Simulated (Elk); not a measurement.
**DyS: computed DOS**

```
Dy S
1.0
     0.00000    2.75166    2.75166
     2.75166    0.00000    2.75166
     2.75166    2.75166    0.00000
Dy S
1 1
Cartesian
  0.0000 0.0000 0.0000
  2.7517 2.7517 2.7517
```

Structure from Materials Project entry mp-2470 (possibly hypothetical), not relaxed further.

Where the f shell is localised, expect the real compound to differ from this run without U.

Runs of this kind can end on a higher state of the open shell or of the magnetic order, so this needn't be the ground state of the method.

Spin–orbit coupling is left out, though it moves levels of the heavy atoms by tenths of an eV or more.

The calculation used Elk 11.2.3 with local patches, DFT, PBE, all-electron APW+lo, Dirac cores, scalar-relativistic bands.

The runs use a Γ-centred 10×10×10 k mesh, Fermi–Dirac smearing of 0.0816 eV, R·Kmax = 8 on the mean sphere radius, lmax = 10, spin-polarised from start moments Dy1 up, ending with a cell moment of 4.42 μB; Elk's stock basis has no local orbital for empty d or f shells, so empty levels can lie too high; no run of a second program bears this one out, and levels, gaps and moments can depend on Elk's basis and start.

States per eV and cell, averaged over 0.4 eV, from -5.9 to 3.9 eV, with energies (bin centres) from the Fermi level; empty bins are left out. The partial columns, the largest 5 alone, are parts inside the muffin-tin spheres by angular momentum, or the part between the spheres (interstitial), summed over atoms of an element and both spins.

```
E (eV)  spin-up  spin-down  Dy f  interstitial   S p  Dy d   S d
  -5.8     0.82       0.75  0.02          0.71  0.62  0.08  0.00
  -5.4     0.74       0.76  0.03          0.65  0.62  0.07  0.00
  -5.0     0.84       0.50  0.04          0.54  0.59  0.09  0.00
  -4.7     2.55       1.80  0.25          1.57  2.00  0.37  0.00
  -4.3     1.98       2.15  0.47          1.38  1.86  0.28  0.01
  -3.9     0.32       1.06  0.16          0.45  0.66  0.07  0.00
  -3.5     7.39       0.31  7.24          0.22  0.20  0.03  0.01
  -3.1     9.40       0.02  8.91          0.24  0.19  0.06  0.01
  -2.7     1.20       0.00  0.88          0.12  0.16  0.03  0.00
  -2.3     0.16       0.00  0.09          0.02  0.04  0.01  0.00
  -2.0     0.01       0.00  0.00          0.00  0.00  0.00  0.00
  -1.6     0.01       0.01  0.00          0.01  0.00  0.01  0.00
  -1.2     0.06       0.10  0.02          0.08  0.01  0.05  0.01
  -0.8     0.12       0.31  0.10          0.18  0.01  0.10  0.02
  -0.4     0.17       1.62  1.21          0.35  0.02  0.17  0.03
   0.0     0.24      10.39  9.91          0.45  0.04  0.18  0.04
   0.4     0.32       5.95  5.73          0.29  0.05  0.17  0.03
   0.7     0.42       0.48  0.28          0.30  0.05  0.23  0.03
   1.1     0.50       0.51  0.19          0.39  0.07  0.31  0.04
   1.5     0.55       0.57  0.15          0.46  0.08  0.37  0.04
   1.9     0.54       0.61  0.11          0.48  0.07  0.41  0.05
   2.3     0.58       0.57  0.07          0.48  0.05  0.44  0.05
   2.7     0.84       0.58  0.05          0.56  0.07  0.60  0.06
   3.1     1.10       0.84  0.05          0.72  0.11  0.86  0.08
   3.4     1.28       1.06  0.05          0.84  0.14  1.08  0.09
   3.8     1.49       1.25  0.05          0.95  0.17  1.28  0.10
```

Problem. Which of the resolved shells contributes most within 0.3 eV of the Fermi level?

Solution. Dy f, with 93 % of all states there; Dy d follows with 2 %.

Problem. Where is the centre of the filled Dy f states between -15 eV and the top of the filled states?

Solution. -2.55 eV from the Fermi level.

Run time: the Elk run behind this (2 atoms in its input) took 4.5 min of wall time on one thread (processor not recorded).
